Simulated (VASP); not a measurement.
**SiC in VASP: how settings move the LDA relaxation**

The LDA relaxation of SiC in the wurtzite structure is repeated with altered inputs. Which of them can be trusted?

Code: VASP 6.6.1. PAW datasets, plane waves. Calculated at 0 K for a non-magnetic cell.

### Step 1. The system as given

The cell comes from an earlier relaxation with PBE in another program.

This is the cell as the run starts from it, not yet at rest; its lengths are not the crystal's.

It is hexagonal, P6_3mc (No. 186); a = 3.092 Å, c = 5.074 Å in the conventional setting, 10.50 Å³ an atom. Si has 4 C at 1.89–1.91 Å; C has 4 Si at 1.89–1.91 Å.

The structure in full:

```
CELL_PARAMETERS angstrom
3.09183 0.00000 0.00000
-1.54591 2.67760 0.00000
0.00000 0.00000 5.07427
ATOMIC_POSITIONS crystal
Si 0.33333 0.66667 0.99959
Si 0.66667 0.33333 0.49959
C 0.33333 0.66667 0.37541
C 0.66667 0.33333 0.87541
```

The LDA run on sound settings gave: energy (σ→0) -33.2808 eV, final volume 10.155 Å³/atom.

### Step 2. Variant 1

INCAR reads:

```
ENCUT = 600.000000
SIGMA = 0.020000
EDIFF = 1.00e-07
EDIFFG = -5.00e-03
GGA = CA
PREC = Accurate
IBRION = 2
ISIF = 3
ISMEAR = -1
NBANDS = 16
NELM = 120
NSW = 40
LASPH = .TRUE.
LCHARG = .FALSE.
LWAVE = .FALSE.
LREAL = .FALSE.
PSTRESS = 100
```

KPOINTS reads:

```
KPOINTS created by Atomic Simulation Environment
0
Gamma
12 12 4
0 0 0
```

POSCAR reads:

```
Si C
 1.0000000000000000
     3.0918273680621127    0.0000000000301718    0.0000000000000000
    -1.5459136840571859    2.6776010448426839   -0.0000000000000000
     0.0000000000000000    0.0000000000000000    5.0742733052383189
 Si  C
   2   2
Cartesian
 -0.0000000000174197  1.7850673632385132 -0.0020976691091829
  1.5459136840223464  0.8925336816343424  2.5350389835099767
 -0.0000000000174197  1.7850673632385132  1.9049501585735527
  1.5459136840223464  0.8925336816343424  4.4420868111927128
```

The run uses the recommended LDA PAW datasets (16 valence electrons a neutral cell).

The run is started by

```bash
mpirun -np 1 vasp_std
```

Q: Predict the outcome of this session. Wanted: for each run, changed; ending; energy change; volume; electronic steps; usable.

As calculated:

| run | changed | ending | energy change (meV/atom) | volume (Å³/atom) | electronic steps | time | usable |
| --- | --- | --- | --- | --- | --- | --- | --- |
| ref. | – | converged | 0 | 10.155 | – | – | yes |
| 1 | PSTRESS = 100 | converged | – | 9.753 | 56 | 74 s | yes |

What this shows: The altered input gave usable results.

**Sources of the measured values.**

The hexagonal space group P6₃mc covers several stackings of SiC, so each value below belongs to the polytype named.

For 6H at 292 K, polarised infrared reflectance puts the E1(TO) mode at 797.5 cm⁻¹ and the LO mode for E ⊥ c at a wavelength of 10.26 µm [2]. The TO value is a one-oscillator fit to a gray crystal, with reflectance scaled to a 97% maximum; the colour is linked to impurities that should not affect the main band [2].

For E ∥ c, A1(TO) is fitted at 787.8 cm⁻¹; its position is hard to constrain but clearly below that for E ⊥ c [2]. The corresponding A1(LO) is 966.9 cm⁻¹ with one oscillator and 968.9 cm⁻¹ with four [2]. Compiled 6H dielectric constants along c are 10.03 (static) and 6.70 (high-frequency) [3]. Their ratio, about 1.5, matches the squared LO/TO frequency ratio; this is a consistency check rather than independent support, since static constants of SiC are commonly derived from phonon frequencies by this very relation.

The four-oscillator fit adds weak features at 836.0 (broad), 883.7 and 888.5 cm⁻¹; the source suggests that impurities are connected with the strength of the folded modes [2]. A synthetic moissanite gem shows a further weak mode at 970.0 cm⁻¹ for E ⊥ c, which the source finds consistent with zone folding [2].

Hard X-ray photoemission from n-type 4H wafers, through about 10 nm of annealed SiO₂ on the Si face, gives C 1s at 282.7 eV, alike for four annealing atmospheres [6]. For the N₂-annealed sample, Si 1s lies at 1840.5 ± 0.1 eV, and Si 2s at 151.8 and 151.9 ± 0.1 eV with 6 and 4 keV photons [6]. These energies depend on the Fermi level, so splittings compare better with theory than absolute positions.

Compiled 6H bond lengths are 1.886 Å (three bonds) and 1.894 Å (along the stacking axis) [7]. Compiled cyclotron-resonance masses for 6H are 0.66 ± 0.02 (perpendicular) and 1.85 ± 0.03 m₀ (parallel) for holes, and 0.48 ± 0.02 m₀ for electrons (perpendicular) [8].

The compiled 6H indirect gap, 3.02 eV, is labelled room temperature [4] but matches the known low-temperature excitonic gap. Zero-point motion and exciton binding both place such an edge below a static quasiparticle gap.

Raman lines of a natural 6H grain from siliceous breccia include A1(LO) at 963.0 ± 0.3 cm⁻¹, below both infrared results, and E2(TO) at 762.0 and 783.0 ± 0.3 cm⁻¹ [1]. The E2 lines are unusual, lying some 5 cm⁻¹ below their customary positions.

Several compiled values are doubtful. The 4H c axis of 10.053 Å [3] is roughly 0.3% short. The 6H expansion along a, 4.3 × 10⁻⁶ /K [5], is too high for room temperature, where about 3 × 10⁻⁶ /K is usual. The 4H exciton binding energy of 35 meV [9] compares with a usual 20 meV. The 6H "optical phonon energy" of 0.104 eV [10] falls between the zone-centre TO and LO energies and represents neither.

Sources

[1] "Insight into the structural, elastic and electronic properties of a new orthorhombic 6O-SiC polytype" (2020, doi:10.1038/s41598-020-64415-4)
[2] "Optical properties of silicon carbide for astrophysical applications I. New laboratory infrared reflectance spectra and optical constants" (2008, arXiv:0803.1210)
[3] a printed reference work, on basic parameters of silicon carbide polytypes
[4] a printed reference work, on semiconductor band gaps, excitons and lattice parameters
[5] a printed reference work, on material properties of III-nitride semiconductors and SiC
[6] "Effects of nitridation on SiC/SiO$_2$ structures studied by hard X-ray photoelectron spectroscopy" (2019, arXiv:1912.06592)
[7] a printed reference work, on structural, mechanical and thermal properties of silicon carbide polytypes
[8] a printed reference work, on effective masses and transport in group IV semiconductors
[9] a printed reference work, on zinc oxide ultraviolet photodetectors and wide-gap semiconductors
[10] a printed reference work, on MESFET devices and semiconductor material properties

Time and hardware: the VASP run behind this (4 atoms in its input) took 74 s on one MPI rank of Intel Xeon 6975P-C. The host was shared with other jobs, which can slow a run.
